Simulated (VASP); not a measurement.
Runs of VASP 6.6.1 on YSb. The cell holds a wire with vacuum, 2 atoms: a = 9.000 Å, b = 9.300 Å, c = 5.661 Å, α = 90.00°, β = 90.00°, γ = 90.00°. 

| cell | gap on the mesh (eV) | moment (μB) | largest force (eV/Å) |
| --- | --- | --- | --- |
| Pmm2, 236.9 Å³/atom | 0.57 | 0.00 | (a) |
| Pmmm, 233.69 Å³/atom | 0.50 | 0.00 | - |
| Pmm2, 233.69 Å³/atom | 0.46 | 0.00 | 2.31 |
| Pmmm, 236.96 Å³/atom | 0.57 | 0.00 | - |

Alike in all rows: task single point; level PBE; potentials or basis VASP PAW PBE potentials, release 64 (Y_sv, Sb); spin collinear, typed start; k mesh 1 × 1 × 12; cutoff (eV) 520; smearing gaussian 0.05 eV.

Problem. Estimate the missing entries.

Solution. (a) 0.01.

Caveats: spin-orbit coupling is left out, which moves the levels of the heavy elements.

A k mesh can miss the band edges, and the runs leave out spin-orbit coupling on Sb, Y.

Run times: 4 timed runs behind this (PBE single point; inputs of 2 atoms) took 1.8 to 2.1 min of wall time each, on one MPI rank of Intel Xeon 6975P-C (Granite Rapids). Launch command: `mpirun -np 1 vasp_std > vasp.out`. The hosts were shared with other jobs, which can slow a run.
